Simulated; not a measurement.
Here is a calculation.

The input input.yaml:

```yaml
crystal:
  lattice:
    - [3.115202, 0.0, 0.0]
    - [0.0, 3.115202, 0.0]
    - [0.0, 0.0, 3.115202]
  atoms:
    - { symbol: Rh, position: [0.0, 0.0, 0.0] }
    - { symbol: Ti, position: [0.5, 0.5, 0.5] }
hamiltonian:
  xc: pbesol
  pseudopotentials: { kind: paw }
kpoints:
  mp_grid: { grid: [9, 9, 9] }
scf:
  occupations: { method: fermi_dirac, width: 0.05 }
output:
  forces: true
  stress: true
  eigenvalues: true
relax:
  f_tol: 0.01
  max_steps: 40
  cell: { stress_tol: 0.05, p_target: 5.0 }
```

Potentials or basis: built-in PAW.

Run with:

```bash
$ dft run input.yaml --threads 2 --pin off --max-ram 5632MiB --backend cpu --events-out ev --progress --plain --runs-dir out
```

Problem. What does it give for the band gap on the k mesh?

Solution. None (metal or under the smearing width).

Problem. Estimate the space group after relaxing (to 0.05 Å).

Solution. Pm-3m (No. 221).

Problem. Predict the relaxed cell.

Solution. a = 3.048 Å, b = 3.048 Å, c = 3.048 Å, α = 90.00°, β = 90.00°, γ = 90.00°.

Problem. Estimate the relaxed volume.

Solution. 14.16 Å³/atom.

Step by step:
| step | energy change (eV) | largest force (eV/Å) | volume (Å³) |
| --- | --- | --- | --- |
| 1 | 0.0000 | 0.0000 | 30.23 |
| 2 | -0.0281 | 0.0000 | 28.52 |
| 3 | -0.0222 | 0.0000 | 28.30 |
| 4 | -0.0229 | 0.0000 | 28.32 |
| 5 | -0.0222 | 0.0000 | 28.32 |

Caveat: the plane-wave basis is chosen anew once the cell has moved, so the energies of steps on either side of that aren't comparable; the PAW data sets come from PBE, with cores solved anew for the run's functional, which leaves a small shift of forces and pressure.

The PBEsol cell relaxation behind this (2 atoms in its input) took 2.5 s of wall time on 2 threads of Intel Xeon 6975P-C (Granite Rapids), with a peak memory of 0.35 GiB. The host was shared, and the program was a development build.
